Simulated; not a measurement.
# InTe (Fm-3m): further runs

Runs on InTe. Level: LDA. Tasks: single point, equation of state.

All numbers are computed with an electronic-structure code; they aren't measurements. Logs are shortened: lines on timing, memory, paths and dates and some standing lists are left out, and cuts for length are marked.

### 1 The crystal as given

Symmetry: Fm-3m, No. 225, cubic system. The conventional cell has a = 6.160 Å, b = 6.160 Å, c = 6.160 Å, α = 90.00°, β = 90.00°, γ = 90.00°. Around Te (site symmetry m-3m) lie 6 In at 3.08 Å. In (site symmetry m-3m) is surrounded by 6 Te at 3.08 Å.

### 2 Single point, LDA, 27.47 Å³/atom (volume scaled by 0.94)

Contents of input.yaml:

```yaml
crystal:
  lattice:
    - [0.0, 3.0171252148, 3.0171252148]
    - [3.0171252148, 0.0, 3.0171252148]
    - [3.0171252148, 3.0171252148, 0.0]
  atoms:
    - { symbol: Te, position: [0.5, 0.5, 0.5] }
    - { symbol: In, position: [0.0, 0.0, 0.0] }
kpoints:
  mp_grid: { grid: [8, 8, 8] }
scf:
  occupations: { method: fermi_dirac, width: 0.05 }
hamiltonian:
  xc: lda
  pseudopotentials: { kind: all_electron, lapw: { basis_error: 0.001 } }
output:
  forces: true
  stress: true
  eigenvalues: true
```

Potentials or basis: all-electron LAPW, scalar-relativistic.

Run with:

```
> dft run input.yaml --threads 1 --pin off --max-ram 3072MiB --backend cpu --events-out ev --progress --plain --runs-dir out
```

What it wrote:

```text
Warning: RAYON_NUM_THREADS=1 ignored (pool sized by the plan → 1); use --threads N
LAPW: plane waves up to 7.425 Å⁻¹, error target 1.0e-3 eV per atom; small_component_spin mean_spin; In in spheres of 1.526 Å, 21 of its electrons in bands, Dirac shells []; Te in spheres of 1.491 Å, 24 of its electrons in bands, Dirac shells [] (how accurate: hamiltonian.pseudopotentials.lapw.basis_error, Limitations)
Engine: dft, x86_64-unknown-linux-gnu
Pseudopotentials: kind: all_electron
Pseudopotential: Te, LAPW, valence charge 24, lapw/all_electron/scalar/gaussian/Te, Koelling and Harmon's equation, gaussian nucleus
Pseudopotential: In, LAPW, valence charge 21, lapw/all_electron/scalar/gaussian/In, Koelling and Harmon's equation, gaussian nucleus
Functional definition: SPW92
  exchange = slater_x
  correlation = pw_c
Crystal: 2 atoms, lattice volume = 54.930 Å³
Basis set: ecut = 210.04663679546735 eV, 339 PW (Γ), exchange–correlation at level 2
Bands: 27, of which v1, the nominal top of the filled ones, is band 23 counted from 1 (22 counted from 0)
Symmetry: 48 space group operations
Space group: Fm-3m (ITA 225), of the structure as read, at distance tolerance 3.8e-5 Å
k-points: 29 of 512
Non-local potential: Te, projectors of the file, none
Non-local potential: In, projectors of the file, none
Initial density: superposition of atomic densities (chi_scale 0.1, normalization cell, long waves kept (reshape's long-wave potential 0.00 eV rms))
Initial wavefunctions: plane waves of lowest kinetic energy (no species holds an atomic orbital)
Functional: x = slater, c = lda
iter 1 solved again at ethr=3.14e-4 eV; its pass at ethr=1.00e-1 eV (dr2=1.41e-1 eV) is discarded
SCF iter   1: F=—  HF=-344637.863324 eV  |F-HF|=—  |Δ(HF+E_count)|=         —  Δρ=1.24e-2  dr2=1.42e-1  ethr=3.14e-4  ⟨swp⟩=3.0  Hψ=5109  notcnv=0
preconditioner: auto → LDOS  [insulator: Δε(μ)=0.117 eV  Ē_g=14.270 eV  σ=0.050 eV  W_gap=0.50  n_scr=14 (ndim 8)  ℏωp=21.8 eV  f_vac=0.012  D(μ)=1.35/eV (n_scr^D=14)  ε∞_Penn≈3.3  β→1.0]
iter 2 solved again at ethr=3.04e-5 eV; its pass at ethr=3.14e-4 eV (dr2=1.37e-2 eV) is discarded
SCF iter   2: F=—  HF=-344637.810743 eV  |F-HF|=—  |Δ(HF+E_count)|=   5.26e-2  Δρ=3.48e-3  dr2=1.36e-2  ethr=3.04e-5  ⟨swp⟩=2.0  Hψ=4022  notcnv=0
SCF iter   3: F=—  HF=-344637.811582 eV  |F-HF|=—  |Δ(HF+E_count)|=   8.38e-4  Δρ=9.04e-4  dr2=9.02e-4  ethr=3.03e-5  ⟨swp⟩=2.0  Hψ=2284  notcnv=0
SCF iter   4: F=—  HF=-344637.795750 eV  |F-HF|=—  |Δ(HF+E_count)|=   1.58e-2  Δρ=4.57e-4  dr2=1.83e-4  ethr=2.00e-6  ⟨swp⟩=3.0  Hψ=2452  notcnv=0
SCF iter   5: F=—  HF=-344637.795717 eV  |F-HF|=—  |Δ(HF+E_count)|=   3.29e-5  Δρ=7.82e-5  dr2=5.94e-6  ethr=4.07e-7  ⟨swp⟩=2.0  Hψ=2284  notcnv=0
SCF iter   6: F=—  HF=-344637.795706 eV  |F-HF|=—  |Δ(HF+E_count)|=   1.07e-5  Δρ=2.65e-5  dr2=4.79e-7  ethr=1.32e-8  ⟨swp⟩=2.0  Hψ=2284  notcnv=0
SCF iter   7: F=-344637.795705 eV  HF=-344637.795705 eV  |F-HF|=2.39e-9  |Δ(HF+E_count)|=   6.71e-7  Δρ=7.46e-6  dr2=3.00e-8  ethr=1.06e-9  ⟨swp⟩=2.0  Hψ=2284  notcnv=0
SCF 1 converged in 7 iterations: F = -344637.795705 eV  dr2 = 3.00e-8
SCF converged after 7 iterations
Free energy (F): -344637.795705 eV
Harris-Foulkes:  -344637.795705 eV  (|F-HF|=2.39e-9)
Internal energy: -344637.785723 eV  (E = F + TS)
E sigma→0 (E₀):  -344637.790714 eV
Entropy (-TS):   -0.009982 eV (-4.991 meV/atom)
Fermi energy:    13.459621 eV
--- Per-component energies (eV) ---
  E_band       = -1614.306812
  E_kinetic    = 362840.258027
  E_xc         = -8848.533573
  E_electrostatic = -698629.510177  (all electrons and nuclei)
  E_smearing   = -0.009982  (= −TS)
  E_closure    = 0.000000  (closes the sum)
  E_atoms      = -344630.223196  (free atoms, spherical and without spin; not in F)
  Σ components = -344637.795705   (vs F -344637.795705, Δ=0.00e0)
  Basis errors (estimates in eV, not in F): energy 3.1e-4 per atom: plane waves 3.1e-4 (1.6e-4 summed), levels above the bands 7.3e-50, relativity 2.5e-9, radial functions 6.9e-6, core shells 9.2e-9; eigenvalues (radial functions only) 8.8e-7; not estimated: angular momenta, meshes, grids; target (lapw.basis_error) 1.0e-3; muffin-tin radii In 1.526 Å, Te 1.491 Å
--- Forces (eV/Å), atoms counted from 1 ---
  atom   1  Te    -0.00000000     0.00000000     0.00000000
  atom   2  In     0.00000000     0.00000000    -0.00000000
  max |Σ_I F_I| component: 1.87e-30 eV/Å
--- Stress (GPa, compression-positive) ---
        2.027489      -0.000000      -0.000000
       -0.000000       2.027489       0.000000
       -0.000000       0.000000       2.027489
  P = ⅓ Tr σ = 2.0275 GPa (20.275 kbar)
--- Band table (eV; the first three rows and the last of 29) ---
  k-point 0: bands = ["-145.8600", "-101.9500", "-96.0792", "-96.0792", "-96.0792", "-60.5472", "-60.5472", "-60.5472", "-23.6844", "-23.6844", "-23.6776", "-23.6776", "-23.6776", "-1.3613", "-1.3613", "-1.3307", "-1.3307", "-1.3307", "0.2383", "11.2350", "11.6242", "11.6242", "11.6242", "18.7404", "18.7404", "18.7404", "18.9454"]
  k-point 1: bands = ["-145.8600", "-101.9500", "-96.0792", "-96.0792", "-96.0792", "-60.5472", "-60.5472", "-60.5472", "-23.6843", "-23.6843", "-23.6775", "-23.6774", "-23.6774", "-1.3671", "-1.3671", "-1.3310", "-1.3264", "-1.3264", "0.3809", "9.6073", "11.6500", "11.6500", "13.0345", "17.6439", "17.7971", "17.7971", "19.0018"]
  k-point 2: bands = ["-145.8600", "-101.9500", "-96.0792", "-96.0792", "-96.0792", "-60.5473", "-60.5472", "-60.5472", "-23.6842", "-23.6842", "-23.6773", "-23.6770", "-23.6770", "-1.3829", "-1.3829", "-1.3325", "-1.3142", "-1.3142", "0.7782", "7.8752", "11.7357", "11.7357", "14.0248", "16.5127", "16.5127", "16.5677", "19.3691"]
  k-point 28: bands = ["-145.8600", "-101.9500", "-96.0792", "-96.0792", "-96.0792", "-60.5473", "-60.5473", "-60.5473", "-23.6847", "-23.6835", "-23.6768", "-23.6768", "-23.6752", "-1.5598", "-1.3752", "-1.3187", "-1.3187", "-1.2763", "2.3133", "7.5298", "8.5662", "8.5662", "13.7715", "15.9155", "18.6887", "18.6887", "21.7951"]
```

Run time: 4.8 s. Hardware: 1 thread of Intel Xeon 6975P-C (Granite Rapids), shared host; peak memory 0.35 GiB.

What came out:

| Quantity | Value |
| --- | --- |
| Free energy | -344637.7957 eV |
| Pressure | 2.0 GPa |
| Band gap on the k mesh | none (metal or under the smearing width) |

### 3 Single point, LDA, 28.05 Å³/atom (volume scaled by 0.96)

Changes to input.yaml since step 2:

```diff
@@ -2,5 +2,5 @@
   lattice:
-    - [0.0, 3.0171252148, 3.0171252148]
-    - [3.0171252148, 0.0, 3.0171252148]
-    - [3.0171252148, 3.0171252148, 0.0]
+    - [0.0, 3.0383732756, 3.0383732756]
+    - [3.0383732756, 0.0, 3.0383732756]
+    - [3.0383732756, 3.0383732756, 0.0]
   atoms:
```

Potentials or basis: all-electron LAPW, scalar-relativistic.

Run with:

```
> dft run input.yaml --threads 1 --pin off --max-ram 3072MiB --backend cpu --events-out ev --progress --plain --runs-dir out
```

Run time: 4.8 s. Hardware: 1 thread of Intel Xeon 6975P-C (Granite Rapids), shared host; peak memory 0.35 GiB.

Results (log left out):

| Item | Value |
| --- | --- |
| Free energy | -344637.8058 eV |
| Pressure | 0.8 GPa |
| Band gap on the k mesh | none (metal or under the smearing width) |

### 4 Single point, LDA, 28.63 Å³/atom (volume scaled by 0.98)

Changes to input.yaml since step 3:

```diff
@@ -2,5 +2,5 @@
   lattice:
-    - [0.0, 3.0383732756, 3.0383732756]
-    - [3.0383732756, 0.0, 3.0383732756]
-    - [3.0383732756, 3.0383732756, 0.0]
+    - [0.0, 3.0593282362, 3.0593282362]
+    - [3.0593282362, 0.0, 3.0593282362]
+    - [3.0593282362, 3.0593282362, 0.0]
   atoms:
```

Run with:

```
> dft run input.yaml --threads 1 --pin off --max-ram 3072MiB --backend cpu --events-out ev --progress --plain --runs-dir out
```

Run time: 4.9 s. Hardware: 1 thread of Intel Xeon 6975P-C (Granite Rapids), shared host; peak memory 0.35 GiB.

The run converged. Its results:

| Item | Value |
| --- | --- |
| Free energy | -344637.8074 eV |
| Pressure | -0.3 GPa |
| Band gap on the k mesh | none (metal or under the smearing width) |

### 5 Single point, LDA, 29.22 Å³/atom

Changes to input.yaml since step 4:

```diff
@@ -2,5 +2,5 @@
   lattice:
-    - [0.0, 3.0593282362, 3.0593282362]
-    - [3.0593282362, 0.0, 3.0593282362]
-    - [3.0593282362, 3.0593282362, 0.0]
+    - [0.0, 3.08, 3.08]
+    - [3.08, 0.0, 3.08]
+    - [3.08, 3.08, 0.0]
   atoms:
```

Run with:

```
> dft run input.yaml --threads 1 --pin off --max-ram 3072MiB --backend cpu --events-out ev --progress --plain --runs-dir out
```

It took 4.6 s on 1 thread of Intel Xeon 6975P-C (Granite Rapids), shared host; peak memory 0.34 GiB.

Results (log left out):

```
Free energy            : -344637.8014 eV
Pressure               : -1.3 GPa
Band gap on the k mesh : none (metal or under the smearing width)
```

### 6 Single point, LDA, 29.80 Å³/atom (volume scaled by 1.02)

Changes to input.yaml since step 5:

```diff
@@ -2,5 +2,5 @@
   lattice:
-    - [0.0, 3.08, 3.08]
-    - [3.08, 0.0, 3.08]
-    - [3.08, 3.08, 0.0]
+    - [0.0, 3.1003979454, 3.1003979454]
+    - [3.1003979454, 0.0, 3.1003979454]
+    - [3.1003979454, 3.1003979454, 0.0]
   atoms:
```

Potentials or basis: all-electron LAPW, scalar-relativistic.

Run with:

```
> dft run input.yaml --threads 1 --pin off --max-ram 3072MiB --backend cpu --events-out ev --progress --plain --runs-dir out
```

Wall time 4.4 s (1 thread of Intel Xeon 6975P-C (Granite Rapids), shared host); peak memory 0.35 GiB.

The run converged. Its results:

- Free energy: -344637.7887 eV
- Pressure: -2.2 GPa
- Band gap on the k mesh: none (metal or under the smearing width)

### 7 Single point, LDA, 30.39 Å³/atom (volume scaled by 1.04)

Changes to input.yaml since step 6:

```diff
@@ -2,5 +2,5 @@
   lattice:
-    - [0.0, 3.1003979454, 3.1003979454]
-    - [3.1003979454, 0.0, 3.1003979454]
-    - [3.1003979454, 3.1003979454, 0.0]
+    - [0.0, 3.1205309638, 3.1205309638]
+    - [3.1205309638, 0.0, 3.1205309638]
+    - [3.1205309638, 3.1205309638, 0.0]
   atoms:
```

Run with:

```
> dft run input.yaml --threads 1 --pin off --max-ram 3072MiB --backend cpu --events-out ev --progress --plain --runs-dir out
```

Wall time 4.5 s (1 thread of Intel Xeon 6975P-C (Granite Rapids), shared host); peak memory 0.33 GiB.

The run converged. Its results:

```yaml
Free_energy: -344637.7702 eV
Pressure: -2.9 GPa
Band_gap_on_the_k_mesh: none (metal or under the smearing width)
```

### 8 Single point, LDA, 30.97 Å³/atom (volume scaled by 1.06)

Changes to input.yaml since step 7:

```diff
@@ -2,5 +2,5 @@
   lattice:
-    - [0.0, 3.1205309638, 3.1205309638]
-    - [3.1205309638, 0.0, 3.1205309638]
-    - [3.1205309638, 3.1205309638, 0.0]
+    - [0.0, 3.1404074931, 3.1404074931]
+    - [3.1404074931, 0.0, 3.1404074931]
+    - [3.1404074931, 3.1404074931, 0.0]
   atoms:
```

Run with:

```
> dft run input.yaml --threads 1 --pin off --max-ram 3072MiB --backend cpu --events-out ev --progress --plain --runs-dir out
```

It took 4.6 s on 1 thread of Intel Xeon 6975P-C (Granite Rapids), shared host; peak memory 0.33 GiB.

It converged, with:

```
Free energy            : -344637.7464 eV
Pressure               : -3.6 GPa
Band gap on the k mesh : none (metal or under the smearing width)
```

### 9 Equation of state, LDA

Potentials or basis: all-electron LAPW, scalar-relativistic.

No new run: the results of the series are fitted here.

What came out:

* Equilibrium volume: 28.45 Å³/atom
* Bulk modulus: 52 GPa
* Pressure derivative of the bulk modulus: 4.9

Energy against volume, from the lowest point:
```
volume (Å³/atom)  energy (meV/atom)
          27.465               5.82
          28.049               0.77
          28.634               0.00
          29.218               2.98
          29.802               9.30
          30.387              18.57
          30.971              30.47
```

Spin-orbit coupling is left out, which matters for the levels of Te. Zero-point motion and thermal expansion aren't in these numbers.
